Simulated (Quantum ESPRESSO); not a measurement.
The system is InAs.

```xyz
2
Lattice="0.0000 2.8773 2.8773 2.8773 0.0000 2.8773 2.8773 2.8773 0.0000" Properties=species:S:1:pos:R:3 pbc="T T T"
In    2.8773    2.8773    2.8773
As    0.0000    0.0000    0.0000
```

Measurements of this composition are mostly on another form, of space group No. 216.

| Quantity | Value |
| --- | --- |
| Program | Quantum ESPRESSO 7.5 |
| Task | single point |
| Functional | PBE |
| Potentials or basis | SSSP 1.3 efficiency PBE |
| Cutoff | 748 eV |
| Density cutoff | 5987 eV |
| k mesh | 8 × 8 × 8 |
| Occupations | fermi-dirac, width 0.05 eV |
| Spin | no spin polarisation |

On this cell: pressure 0.0 GPa; largest force zero by symmetry; band gap on the k mesh none (metal or under the smearing width).

The same run follows on a disturbed copy (atoms moved at random, drawn with an rms of 0.05 Å):

```xyz
2
Lattice="0.0000 2.8773 2.8773 2.8773 0.0000 2.8773 2.8773 2.8773 0.0000" Properties=species:S:1:pos:R:3 pbc="T T T"
In    2.8716    2.8785    2.9236
As   -0.0080    0.0323    0.0428
```

Question: What does the disturbed cell give?

Answer: The energy (extrapolated to zero smearing) moves by +0.5 meV/atom; pressure 0.0 GPa; largest force 0.068 eV/Å; band gap on the k mesh none (metal or under the smearing width).

Forces on the atoms (eV/Å):
```
In  -0.005  0.067 -0.008
As   0.005 -0.067  0.008
```

Stress tensor (GPa, compression positive):
```
-0.03  0.00  0.00
 0.00  0.07  0.00
 0.00  0.00 -0.03
```

Of two timed runs behind this (PBE single point; inputs of 2 atoms), the shorter took 26 s of wall time and the longer 2.3 min, on one thread of AMD EPYC 7R13 (Zen 3). Launch command of the longer: `OMP_NUM_THREADS=1 pw.x -in pw.in > pw.out`. The hosts were shared, so the times are rough.
